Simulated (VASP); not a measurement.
Crystal: ScF3.

```xyz
4
Lattice="4.0125 0.0000 0.0000 0.0000 4.0125 0.0000 0.0000 0.0000 4.0125" Properties=species:S:1:pos:R:3 pbc="T T T"
Sc    0.0000    0.0000    0.0000
F     2.0062    0.0000    0.0000
F     0.0000    2.0062    0.0000
F     0.0000    0.0000    2.0062
```

```yaml
Program: VASP 6.6.1
Task: relaxation of cell and atoms
Functional: r2SCAN
Potentials_or_basis: VASP PAW PBE potentials, release 64 (Sc_sv, F)
Cutoff: 600 eV
k_mesh: 8 × 8 × 8
Occupations: gaussian, width 0.03 eV
Spin: no spin polarisation
```

At the start: pressure 2.2 GPa; volume 16.15 Å³/atom.

**Question.** How do energy, volume and symmetry change on relaxing?

**Answer.** Over 3 steps the energy falls by 2.3 meV/atom and the volume is 16.49 Å³/atom (+2.1 %); space group Pm-3m (No. 221, to 0.05 Å).

The path:
| step | energy change (eV) | largest force (eV/Å) | pressure (GPa) | volume (Å³) |
| --- | --- | --- | --- | --- |
| 1 | 0.0000 | 0.0000 | 2.17 | 64.60 |
| 2 | -0.0069 | 0.0000 | -1.01 | 66.67 |
| 3 | -0.0091 | 0.0000 | 0.00 | 65.97 |

Final structure:
```yaml
crystal:
  lattice:
    - [4.04065, 0.00000, 0.00000]
    - [0.00000, 4.04065, 0.00000]
    - [0.00000, 0.00000, 4.04065]
  atoms:
    - { symbol: Sc, position: [0.00000, 0.00000, 0.00000] }
    - { symbol: F, position: [0.50000, 0.00000, 0.00000] }
    - { symbol: F, position: [0.00000, 0.50000, 0.00000] }
    - { symbol: F, position: [0.00000, 0.00000, 0.50000] }
```

Caveat: the PAW data sets were made with another functional, which shifts forces and pressure a little.

Time and hardware: the r2SCAN cell relaxation behind this (4 atoms in its input) took 6.9 min (wall time) on one MPI rank of Intel Xeon Platinum 8259CL (Skylake/Cascade Lake). Launch command: `mpirun -np 1 vasp_std > vasp.out`. The host was shared with other jobs.
